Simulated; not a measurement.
# VO2: field gradients as cell or settings change, part 2 of 4

Aim: follow the field gradients at the nuclei of VO2 through further changes. The cell is a COD entry. Its positions were relaxed in an earlier run. Planned: z stretched by -3 %, ions relaxed; z stretched by -2 %, ions relaxed; z stretched by -1 %, ions relaxed; z stretched by +1 %, ions relaxed.

DFT, PBE, plane-wave PAW, default files, scalar-relativistic, frozen cores. The steps go on from the part before.

## Step 3: Z stretched by -2 %, ions relaxed

File input.yaml:

```yaml
crystal:
  lattice:
    - [6.015, -1.8465, 0.0]
    - [6.015, 1.8465, 0.0]
    - [-1.7803600742, 0.0, 6.0448381263]
  atoms:
    - { symbol: V, position: [0.8039411145, 0.8039411145, 0.7220041153], spin: 1.0 }
    - { symbol: V, position: [0.1960588855, 0.1960588855, 0.2779958847], spin: 1.0 }
    - { symbol: V, position: [0.900539081, 0.900539081, 0.2973193529], spin: 1.0 }
    - { symbol: V, position: [0.099460919, 0.099460919, 0.7026806471], spin: 1.0 }
    - { symbol: O, position: [0.6349626458, 0.6349626458, 0.7046689689] }
    - { symbol: O, position: [0.3650373542, 0.3650373542, 0.2953310311] }
    - { symbol: O, position: [0.8627947959, 0.8627947959, 0.9933525007] }
    - { symbol: O, position: [0.1372052041, 0.1372052041, 0.0066474993] }
    - { symbol: O, position: [0.9407217091, 0.9407217091, 0.6319640935] }
    - { symbol: O, position: [0.0592782909, 0.0592782909, 0.3680359065] }
    - { symbol: O, position: [0.7334699273, 0.7334699273, 0.342101563] }
    - { symbol: O, position: [0.2665300727, 0.2665300727, 0.657898437] }
magnetization:
  spin_polarized: true
kpoints:
  mp_grid: { grid: [10, 10, 6] }
scf:
  occupations: { method: fermi_dirac, width: 0.05 }
hamiltonian:
  xc: pbe
  pseudopotentials: { kind: paw, frozen_core: stored }
output:
  forces: true
  stress: true
  populations: true
  efg: { quadrupole_moments_barn: { V: -0.052, O: -0.02558 } }
  write_density: true
  write_potential: true
  elf: true
  volumetric_format: npy
relax:
  f_tol: 0.02
  max_steps: 60
```

The run is started by

```console
$ dft run input.yaml --threads 4 --pin off --max-ram 8192MiB --backend cpu --events-out ev --progress --plain --runs-dir out
```

Standard output:

```text
Warning: output.stress: scf.convergence.dr2_threshold = 1e-7 eV (the SCF's general default) is looser than the 1.2e-9 eV advised for a printed stress (1e-10 eV for each atom of the cell: 12). What an SCF threshold leaves in a stress goes as its square root, and in the free energy as the threshold itself, and one threshold admits the most on a small cell: of the crystals measured, under no hybrid functional and no lock of the moments, on runs that ended without the residual-converged pass, on stresses that held no estimate of that error, the worst erred by over 100 MPa in a component at 1e-7 eV an atom and by under 5 at 1e-10. Every solve of this run answers to scf.convergence.dr2_threshold, and the tensor of one is reported: a single SCF on the reported geometry and on this run's grids (its basis.xc_grid and basis.ecutrho_ratio typed), with scf.convergence.dr2_threshold at 1.2e-9 eV or tighter, prints it and tightens no other solve. Else set scf.convergence.dr2_threshold to 1.2e-9 eV or tighter. The threshold is an SCF's pass mark: one that does not reach it within its budget of iterations ends unconverged, or closes short of it on a stop that the run arms, and scf.convergence.dr2_threshold's page says what that costs each kind of run
Warning: RAYON_NUM_THREADS=4 ignored (pool sized by the plan → 4); use --threads N
Engine: dft, x86_64-unknown-linux-gnu
Pseudopotentials: kind: paw
Pseudopotential: V, paw, valence charge 13, recommended cutoff 420 eV (normal), V.paw
Pseudopotential: O, paw, valence charge 6, recommended cutoff 420 eV (normal), O.paw
Functional definition: PBE
  parameter kappa = 0.804
  parameter beta = 0.06672455060314922
  exchange = pbe_x(kappa = kappa, mu = beta*pi^2/3)
  correlation = pbe_c(beta = beta)
Crystal: 12 atoms, lattice volume = 134.276 Å³
Basis set: ecut = 420 eV, 2631 PW (Γ), exchange–correlation on 90×90×90 points (8 copies of the dense FFT grid, shifted against one another)
Bands: 64, of which v1, the nominal top of the filled ones, is band 50 counted from 1 (49 counted from 0)
Symmetry: 4 space group operations
Space group: C2/m (ITA 12), of the structure as read, at distance tolerance 5.1e-5 Å
Magnetic group: BNS 12.58 (UNI 65), of the structure as read, at distance tolerance 5.1e-5 Å
k-points: 172 of 600
Non-local potential: V, projectors of the file, l = 0: 3, l = 1: 2, l = 2: 3, l = 3: 1
Non-local potential: O, projectors of the file, l = 0: 2, l = 1: 2, l = 2: 1
PAW form: soft (Blöchl's): semilocal exchange-correlation on the pseudo side does not see the compensation charge
PAW one-centre angular grid: V, 590 points (default); XC on 64 Gauss nodes
PAW one-centre angular grid: O, 110 points (default); XC on 64 Gauss nodes
Initial density: superposition of atomic densities (chi_scale 0.1, normalization cell, long waves kept (reshape's long-wave potential 0.08 eV rms))
Starting moments: Σ|m| = 4 μB on 4 of 12 sites
Initial wavefunctions: pseudopotential atomic-orbital guess
Functional: x = pbe(κ = 0.804, μ = 0.2195149727645171), c = pbe(β = 0.06672455060314922)
SCF iter   1: F=—  HF=-16198.681657 eV  |F-HF|=—  |Δ(HF+E_count)|=         —  Δρ=3.33e-2 (↑3.33e-2 ↓3.23e-2)  dr2=4.94e0  dr2_m=3.09e-1  M=3.983 μB ∫|m|=4.431 μB  β_m=0.30  ethr=3.10e-3  ⟨swp⟩=5.5  Hψ=74635  notcnv=0
Mixer restart at iter 1: flushing history
preconditioner: auto → Kerker (q_TF=auto, 2.598 Å⁻¹)  [metal: Δε(μ)=0.001 eV  Ē_g=10.168 eV  σ=0.050 eV  W_gap=0.01  n_scr=38 (ndim 8)  ℏωp=26.4 eV  f_vac=0.051  D(μ)=6.90/eV (n_scr^D=60)]
spin=Collinear: Kerker preconditioning applied to the charge; magnetization (m = ρ↑ − ρ↓) channel mixes plain (no charge-response kernel on spin).
SCF iter   2: F=—  HF=-16197.428323 eV  |F-HF|=—  |Δ(HF+E_count)|=    1.25e0  Δρ=2.61e-2 (↑2.61e-2 ↓2.16e-2)  dr2=2.99e0  dr2_m=1.79e-1  M=3.996 μB ∫|m|=4.553 μB  β_m=0.57  ethr=3.10e-3  ⟨swp⟩=2.0  Hψ=28978  notcnv=0  defer=676
SCF iter   3: F=—  HF=-16197.971411 eV  |F-HF|=—  |Δ(HF+E_count)|=   5.43e-1  Δρ=1.02e-2 (↑1.02e-2 ↓9.51e-3)  dr2=1.06e0  dr2_m=1.68e-2  M=4.000 μB ∫|m|=4.767 μB  β_m=0.71  ethr=2.99e-3  ⟨swp⟩=2.0  Hψ=34653  notcnv=0  defer=676
SCF iter   4: F=—  HF=-16197.692210 eV  |F-HF|=—  |Δ(HF+E_count)|=   2.79e-1  Δρ=4.78e-3 (↑4.78e-3 ↓4.41e-3)  dr2=3.10e-1  dr2_m=1.49e-3  M=4.000 μB ∫|m|=4.920 μB  β_m=0.85  ethr=1.06e-3  ⟨swp⟩=3.0  Hψ=41149  notcnv=0  defer=738
SCF iter   5: F=—  HF=-16197.717175 eV  |F-HF|=—  |Δ(HF+E_count)|=   2.50e-2  Δρ=5.19e-3 (↑5.19e-3 ↓3.82e-3)  dr2=1.24e-1  dr2_m=1.27e-3  M=4.000 μB ∫|m|=4.927 μB  β_m=0.89  ethr=3.10e-4  ⟨swp⟩=2.1  Hψ=35228  notcnv=0  defer=749
SCF iter   6: F=—  HF=-16197.733224 eV  |F-HF|=—  |Δ(HF+E_count)|=         —  Δρ=1.93e-3 (↑1.74e-3 ↓1.93e-3)  dr2=3.44e-2  dr2_m=1.87e-4  M=4.000 μB ∫|m|=4.903 μB  β_m=0.89  ethr=1.24e-4  ⟨swp⟩=2.0  Hψ=36888  notcnv=0  defer=749
Mixer restart at iter 6: flushing history
SCF iter   7: F=—  HF=-16197.741601 eV  |F-HF|=—  |Δ(HF+E_count)|=   8.38e-3  Δρ=1.11e-3 (↑1.11e-3 ↓9.79e-4)  dr2=1.77e-2  dr2_m=6.42e-5  M=4.000 μB ∫|m|=4.902 μB  β_m=0.95  ethr=3.44e-5  ⟨swp⟩=2.1  Hψ=35918  notcnv=0  defer=724
SCF iter   8: F=—  HF=-16197.744952 eV  |F-HF|=—  |Δ(HF+E_count)|=   3.35e-3  Δρ=6.41e-4 (↑6.41e-4 ↓6.03e-4)  dr2=9.50e-3  dr2_m=1.78e-5  M=4.000 μB ∫|m|=4.897 μB  β_m=0.97  ethr=1.77e-5  ⟨swp⟩=2.2  Hψ=35022  notcnv=0  defer=739
SCF iter   9: F=—  HF=-16197.748613 eV  |F-HF|=—  |Δ(HF+E_count)|=   3.66e-3  Δρ=4.29e-4 (↑4.29e-4 ↓2.37e-4)  dr2=8.88e-4  dr2_m=3.48e-5  M=4.000 μB ∫|m|=4.891 μB  β_m=0.93  ethr=9.50e-6  ⟨swp⟩=2.0  Hψ=32840  notcnv=0  defer=731
SCF iter  10: F=—  HF=-16197.748829 eV  |F-HF|=—  |Δ(HF+E_count)|=   2.16e-4  Δρ=5.18e-4 (↑5.18e-4 ↓1.24e-4)  dr2=5.49e-4  dr2_m=7.59e-5  M=4.000 μB ∫|m|=4.889 μB  β_m=0.85  ethr=8.88e-7  ⟨swp⟩=2.0  Hψ=36858  notcnv=0  defer=736
SCF iter  11: F=—  HF=-16197.748874 eV  |F-HF|=—  |Δ(HF+E_count)|=   4.49e-5  Δρ=1.76e-4 (↑1.76e-4 ↓7.10e-5)  dr2=1.22e-4  dr2_m=7.65e-6  M=4.000 μB ∫|m|=4.890 μB  β_m=0.92  ethr=5.49e-7  ⟨swp⟩=2.3  Hψ=31825  notcnv=0  defer=730
SCF iter  12: F=—  HF=-16197.748872 eV  |F-HF|=—  |Δ(HF+E_count)|=   1.68e-6  Δρ=1.00e-4 (↑1.00e-4 ↓3.57e-5)  dr2=2.14e-5  dr2_m=3.00e-6  M=4.000 μB ∫|m|=4.890 μB  β_m=0.96  ethr=1.22e-7  ⟨swp⟩=2.0  Hψ=29959  notcnv=0  defer=730
SCF iter  13: F=—  HF=-16197.748878 eV  |F-HF|=—  |Δ(HF+E_count)|=   5.89e-6  Δρ=5.74e-5 (↑5.74e-5 ↓1.93e-5)  dr2=8.39e-6  dr2_m=8.23e-7  M=4.000 μB ∫|m|=4.890 μB  β_m=0.98  ethr=2.14e-8  ⟨swp⟩=2.0  Hψ=30331  notcnv=0  defer=730
SCF iter  14: F=—  HF=-16197.748879 eV  |F-HF|=—  |Δ(HF+E_count)|=   1.29e-6  Δρ=6.30e-5 (↑6.30e-5 ↓1.57e-5)  dr2=1.07e-5  dr2_m=9.07e-7  M=4.000 μB ∫|m|=4.891 μB  β_m=0.99  ethr=8.39e-9  ⟨swp⟩=2.0  Hψ=35382  notcnv=0  defer=730
SCF iter  15: F=-16197.748870 eV  HF=-16197.748879 eV  |F-HF|=9.33e-6  |Δ(HF+E_count)|=   5.78e-8  Δρ=6.00e-5 (↑6.00e-5 ↓9.29e-6)  dr2=9.98e-6  dr2_m=8.27e-7  M=4.000 μB ∫|m|=4.891 μB  ethr=8.39e-9  ⟨swp⟩=7.0  Hψ=135301  notcnv=0
SCF 1 converged in 15 iterations: F = -16197.748870 eV  dr2 = 9.98e-6
relax step   1: F+E_penalty+E_count = -16197.74886976 eV  Δ(F+E_penalty+E_count) = +0.000e0 eV  max|allowed force component| = 1.195e0 eV/Å  Δτ_max = 0.0000 Å  (15 SCF iters, dr2 threshold 1.00e-5 eV, accepted)
[... from here on, the SCF cycles and remarks between the steps are left out ...]
relax step   2: F+E_penalty+E_count = -16197.77923499 eV  Δ(F+E_penalty+E_count) = -3.037e-2 eV  max|allowed force component| = 6.129e-1 eV/Å  Δτ_max = 0.0125 Å  (9 SCF iters, dr2 threshold 8.93e-5 eV, accepted)
relax step   3: F+E_penalty+E_count = -16197.79185700 eV  Δ(F+E_penalty+E_count) = -1.262e-2 eV  max|allowed force component| = 9.567e-2 eV/Å  Δτ_max = 0.0169 Å  (10 SCF iters, dr2 threshold 2.35e-5 eV, accepted)
relax step   4: F+E_penalty+E_count = -16197.79343793 eV  Δ(F+E_penalty+E_count) = -1.581e-3 eV  max|allowed force component| = 1.178e-1 eV/Å  Δτ_max = 0.0144 Å  (11 SCF iters, dr2 threshold 5.72e-7 eV, accepted)
relax step   5: F+E_penalty+E_count = -16197.79543398 eV  Δ(F+E_penalty+E_count) = -1.996e-3 eV  max|allowed force component| = 5.886e-2 eV/Å  Δτ_max = 0.0053 Å  (9 SCF iters, dr2 threshold 8.67e-7 eV, accepted)
relax step   6: F+E_penalty+E_count = -16197.79625108 eV  Δ(F+E_penalty+E_count) = -8.171e-4 eV  max|allowed force component| = 1.840e-2 eV/Å  Δτ_max = 0.0136 Å  (12 SCF iters, dr2 threshold 8.65e-7 eV, accepted)
relax step   7: F+E_penalty+E_count = -16197.79625108 eV  Δ(F+E_penalty+E_count) = +5.566e-9 eV  max|allowed force component| = 1.841e-2 eV/Å  Δτ_max = 0.0000 Å  (2 SCF iters, accepted)
NSCF: frozen V_eff on 172 k-points
the band table was solved once a step of the walk had ended and its energy, with any forces and stress, was formed, with the checks that follow a solve (91843 applications of the Hamiltonian). They found nothing against the state; the energy, forces and stress were not computed again (output.eigenvalues in the input reference)
SCF converged after 2 iterations
Magnetization: 4.0000 μB (52.0000 up, 48.0000 down)
Absolute magnetization: 4.9433 μB (∫|ρ↑−ρ↓|, with the PAW one-centre terms)
Spin contamination: 0.0726 ħ² per cell (⟨S²⟩ above its minimum at these occupations)
Per-site moments (μB) at R_I (Å): [(0.6962482196599452, 0.6995867776712548), (0.6962482196599449, 0.6995867776712545), (0.8557866454109547, 0.7492733900578673), (0.8557866454109551, 0.7492733900578673), (-0.04587179647900702, 0.7815642707844137), (-0.045871796479006806, 0.7815642707844138), (-0.09562714137073201, 0.6995867776712548), (-0.0956271413707322, 0.6995867776712545), (-0.046638856382491815, 0.7492733900578673), (-0.04663885638249206, 0.7492733900578673), (-0.014124551870977218, 0.7879366895370736), (-0.014124551870976903, 0.7879366895370735)]
Free energy (F): -16197.796251 eV
Harris-Foulkes:  -16197.796251 eV  (|F-HF|=7.78e-9)
Internal energy: -16197.753547 eV  (E = F + TS)
E sigma→0 (E₀):  -16197.774899 eV
Entropy (-TS):   -0.042704 eV (-3.559 meV/atom)
Fermi energy:    9.319507 eV
--- Per-component energies (eV) ---
[... 14 lines left out ...]
--- Forces (eV/Å), atoms counted from 1 ---
  atom   1  V      0.00849537    -0.00000000     0.01249227
  atom   2  V     -0.00849537     0.00000000    -0.01249227
  atom   3  V      0.00680179    -0.00000000     0.01724739
  atom   4  V     -0.00680179     0.00000000    -0.01724739
  atom   5  O      0.00356101     0.00000000    -0.00794699
  atom   6  O     -0.00356101    -0.00000000     0.00794699
  atom   7  O     -0.00892376     0.00000000    -0.01841276
  atom   8  O      0.00892376    -0.00000000     0.01841276
  atom   9  O      0.01289157     0.00000000     0.00625140
  atom  10  O     -0.01289157    -0.00000000    -0.00625140
  atom  11  O      0.01171491     0.00000000     0.00549896
  atom  12  O     -0.01171491    -0.00000000    -0.00549896
  max |Σ_I F_I| component: 8.67e-19 eV/Å
--- Stress (GPa, compression-positive) ---
        2.313484       0.000000      -0.872407
        0.000000       4.064070      -0.000000
       -0.872406      -0.000000       5.495141
  P = ⅓ Tr σ = 3.9576 GPa (39.576 kbar)
--- PAW observables at the nuclei: V_zz in 10²¹ V/m², potentials from the cell's mean, atoms counted from 1 ---
  atom   1  V  V_zz =    +1.478216   η = 0.6841   by run symmetry: allowed   C_q = -1.8586 MHz
            electrostatic potential = -2688.653994 V   contact ρ = 66010.437179 e/Å³   contact ρ_s (e/Å³): all electrons -0.715856, valence +0.985937
  atom   2  V  V_zz =    +1.478216   η = 0.6841   by run symmetry: allowed   C_q = -1.8586 MHz
            electrostatic potential = -2688.653994 V   contact ρ = 66010.437179 e/Å³   contact ρ_s (e/Å³): all electrons -0.715856, valence +0.985937
  atom   3  V  V_zz =    +2.235407   η = 0.1220   by run symmetry: allowed   C_q = -2.8107 MHz
            electrostatic potential = -2688.721617 V   contact ρ = 66008.719776 e/Å³   contact ρ_s (e/Å³): all electrons -0.783915, valence +1.170154
  atom   4  V  V_zz =    +2.235407   η = 0.1220   by run symmetry: allowed   C_q = -2.8107 MHz
            electrostatic potential = -2688.721617 V   contact ρ = 66008.719776 e/Å³   contact ρ_s (e/Å³): all electrons -0.783915, valence +1.170154
  atom   5  O  V_zz =    -2.925791   η = 0.9376   by run symmetry: allowed   C_q = +1.8097 MHz
            electrostatic potential = -623.011955 V   contact ρ = 2157.577480 e/Å³   contact ρ_s (e/Å³): all electrons -0.057872, valence -0.136567
  atom   6  O  V_zz =    -2.925791   η = 0.9376   by run symmetry: allowed   C_q = +1.8097 MHz
            electrostatic potential = -623.011955 V   contact ρ = 2157.577480 e/Å³   contact ρ_s (e/Å³): all electrons -0.057872, valence -0.136567
  atom   7  O  V_zz =    +0.989803   η = 0.9097   by run symmetry: allowed   C_q = -0.6122 MHz
            electrostatic potential = -622.748035 V   contact ρ = 2159.094041 e/Å³   contact ρ_s (e/Å³): all electrons -0.206816, valence -0.376960
  atom   8  O  V_zz =    +0.989803   η = 0.9097   by run symmetry: allowed   C_q = -0.6122 MHz
            electrostatic potential = -622.748035 V   contact ρ = 2159.094041 e/Å³   contact ρ_s (e/Å³): all electrons -0.206816, valence -0.376960
  atom   9  O  V_zz =    +2.123650   η = 0.3885   by run symmetry: allowed   C_q = -1.3135 MHz
            electrostatic potential = -622.787732 V   contact ρ = 2157.630771 e/Å³   contact ρ_s (e/Å³): all electrons -0.151677, valence -0.231974
  atom  10  O  V_zz =    +2.123650   η = 0.3885   by run symmetry: allowed   C_q = -1.3135 MHz
            electrostatic potential = -622.787732 V   contact ρ = 2157.630771 e/Å³   contact ρ_s (e/Å³): all electrons -0.151677, valence -0.231974
  atom  11  O  V_zz =    +2.749071   η = 0.4703   by run symmetry: allowed   C_q = -1.7004 MHz
            electrostatic potential = -622.791114 V   contact ρ = 2157.015234 e/Å³   contact ρ_s (e/Å³): all electrons -0.020149, valence -0.046312
  atom  12  O  V_zz =    +2.749071   η = 0.4703   by run symmetry: allowed   C_q = -1.7004 MHz
            electrostatic potential = -622.791114 V   contact ρ = 2157.015234 e/Å³   contact ρ_s (e/Å³): all electrons -0.020149, valence -0.046312
--- Band table (eV; the first three rows and the last of 344) ---
  k-point 0 ↑: bands = ["-56.7753", "-56.7669", "-56.7336", "-56.7248", "-30.8062", "-30.7417", "-30.7099", "-30.6677", "-30.6079", "-30.5877", "-30.5587", "-30.5440", "-30.5379", "-30.5338", "-30.5248", "-30.5048", "-10.9308", "-10.0256", "-9.6637", "-9.5561", "-9.3889", "-9.3020", "-9.2724", "-9.1497", "2.1838", "2.3798", "2.5888", "2.7442", "2.9431", "2.9580", "3.3663", "3.3903", "3.6889", "4.0923", "4.3484", "4.6123", "4.7694", "5.1861", "5.2265", "5.2905", "5.3433", "5.6192", "5.7555", "5.8874", "5.9083", "6.1174", "6.5689", "6.7223", "8.4328", "8.7329", "8.9715", "9.2058", "9.2401", "9.4749", "10.2860", "10.4123", "10.4485", "10.6093", "10.7895", "11.0139", "11.2236", "11.6573", "11.9937", "12.1175"]
[... 3 lines left out ...]
--- Relaxed structure (7 steps of the walk, 7 accepted, 0 SCFs on fresh bases) ---
  F+E_penalty+E_count = -16197.79625108 eV   max|allowed force component| = 1.841e-2 eV/Å
  atoms:
    - { symbol: V, position: [0.801046906030012, 0.801046906030012, 0.7155611720630737] }
    - { symbol: V, position: [0.19895309396998812, 0.19895309396998812, 0.2844388279369262] }
    - { symbol: V, position: [0.9016394320404822, 0.9016394320404822, 0.2964259755003855] }
    - { symbol: V, position: [0.09836056795951781, 0.09836056795951781, 0.7035740244996144] }
    - { symbol: O, position: [0.6335180702171865, 0.6335180702171865, 0.7026355147047745] }
    - { symbol: O, position: [0.36648192978281346, 0.36648192978281346, 0.29736448529522536] }
    - { symbol: O, position: [0.8616998636714289, 0.8616998636714289, 0.9934201465240267] }
    - { symbol: O, position: [0.1383001363285712, 0.1383001363285712, 0.006579853475973311] }
    - { symbol: O, position: [0.9412374385853717, 0.9412374385853717, 0.6360281059228065] }
    - { symbol: O, position: [0.05876256141462828, 0.05876256141462828, 0.36397189407719355] }
    - { symbol: O, position: [0.7348929115051219, 0.7348929115051219, 0.344929456198273] }
    - { symbol: O, position: [0.26510708849487824, 0.26510708849487824, 0.655070543801727] }
--- Löwdin populations: 12 sites ---
  site symbol       q [e]    m [muB]
     0      V     11.6692     1.0422
     1      V     11.6692     1.0422
     2      V     11.6677     1.2014
     3      V     11.6677     1.2014
     4      O      6.6582    -0.0565
     5      O      6.6582    -0.0565
     6      O      6.4926    -0.1298
     7      O      6.4926    -0.1298
     8      O      6.6299    -0.0613
     9      O      6.6299    -0.0613
    10      O      6.7218    -0.0152
    11      O      6.7218    -0.0152
  spilling = 0.003208 (of n_electrons = 100.000000)
```

It took 4.2 min on 4 threads of Intel Xeon 6975P-C (Granite Rapids), shared host; peak memory 2.6 GiB.

The steps of the relaxation:

```tsv
step	energy change (eV)	largest force component (eV/Å)
1	0.0000	1.195
2	-0.0304	0.613
3	-0.0430	0.096
4	-0.0446	0.118
5	-0.0466	0.059
6	-0.0474	0.018
7	-0.0474	0.018
```

Largest displacement: 0.045 Å (atom 2 and its like, V); mean 0.023 Å.

At the end: no gap over 0.1 eV on the mesh, largest force 0.020 eV/Å, pressure 4.0 GPa, net moment 4.00 μB.

What changed since step 2 (V_zz in 10²¹ V/m²):

```tsv
site	atoms	V_zz, step 2	V_zz, step 3	η, step 2	η, step 3	m, step 2 (μB)	m, step 3 (μB)
V1	1, 2	1.00	1.48	0.67	0.68	0.71	0.70
V3	3, 4	2.41	2.24	0.32	0.12	0.83	0.86
O5	5, 6	-2.99	-2.93	0.95	0.94	-0.04	-0.05
O7	7, 8	0.92	0.99	0.81	0.91	-0.10	-0.10
O9	9, 10	2.10	2.12	0.41	0.39	-0.05	-0.05
O11	11, 12	2.64	2.75	0.47	0.47	-0.01	-0.01
```

The sizes of the gradients above 0.15 moved by 6 % in the median, 47 % at the site that moves most (small gradients counted from 0.15; V1, 1.00 to 1.48). With rigid cores the core electrons don't respond to the crystal's field.

Axes a, b and c in the maps are those of this run's conventional cell (a, b, c = 12.030, 3.693, 6.302 Å).

Density in a lattice plane of the grid's cell (edges 12.03 and 6.30 Å, at 0.000 of the third edge), which holds V and O.

Ten even steps from ' ' (0.00 e/Å³) to '@' (14.89 e/Å³):
```
      ..                                ....    
    ..::                      ....    ::::      
  ..@@**    ----            ..==::  ::@@++  ..::
    ::      --..              ..      ..    ----
                                                
  ----    ..      ..              ..--      ::  
  ::..  ++@@::  ::==..            ----    **@@..
        ::::    ....                      ::..  
      ....                                ..    
    ..==--                              --==..  
```
Columns run along the first of these edges and rows up along the second, over one cell in 24 and 10 even steps from the bottom left corner. Atoms in the plane (fractional): V at (0.80, 0.72), V at (0.20, 0.28), V at (0.90, 0.30), V at (0.10, 0.70), O at (0.63, 0.70), O at (0.37, 0.30), O at (0.86, 0.99), O at (0.14, 0.01), O at (0.94, 0.64), O at (0.06, 0.36), O at (0.73, 0.34), O at (0.27, 0.66).

ELF in the same plane.

Ten even steps from '0' (0.00) to '9' (0.82):
```
038982000000000231168960
415631686100017996276226
948938889200059484788298
636329896000059981361877
158414630120002103641485
677816318995000069892363
989288748495000298883984
462267269971000168613651
006986113200000000028983
049478100000000000187494
```
Columns run along the first of these edges and rows up along the second, over one cell in 24 and 10 even steps from the bottom left corner. Atoms in the plane (fractional): V at (0.80, 0.72), V at (0.20, 0.28), V at (0.90, 0.30), V at (0.10, 0.70), O at (0.63, 0.70), O at (0.37, 0.30), O at (0.86, 0.99), O at (0.14, 0.01), O at (0.94, 0.64), O at (0.06, 0.36), O at (0.73, 0.34), O at (0.27, 0.66).

Both are smooth fields of the valence electrons: close to the nuclei they are not physical.

Spin density (up less down) in a lattice plane of the grid's cell (edges 12.03 and 6.30 Å, at 0.000 of the third edge), which holds V and O.

Ten even steps from ' ' (-0.18 e/Å³) to '@' (1.24 e/Å³):
```
................................................
....----::............................--::......
....@@##......................  ....::@@==......
..::::::........................................
................................................
..........................................::::::
........==@@::....  ......................##@@..
........::--............................::----..
................................................
....      ..............................      ..
```
Columns run along the first of these edges and rows up along the second, over one cell in 24 and 10 even steps from the bottom left corner. Atoms in the plane (fractional): V at (0.80, 0.72), V at (0.20, 0.28), V at (0.90, 0.30), V at (0.10, 0.70), O at (0.63, 0.70), O at (0.37, 0.30), O at (0.86, 0.99), O at (0.14, 0.01), O at (0.94, 0.64), O at (0.06, 0.36), O at (0.73, 0.34), O at (0.27, 0.66).

Outside the cores ELF peaks at 0.85 in the shell around O, 0.6 Å from O; 0.84 beside O, off the lines to its neighbours, 0.6 Å from O; 0.83 on the O–V line, 0.7 Å from O.

(Part 2 of 4 ends here.)
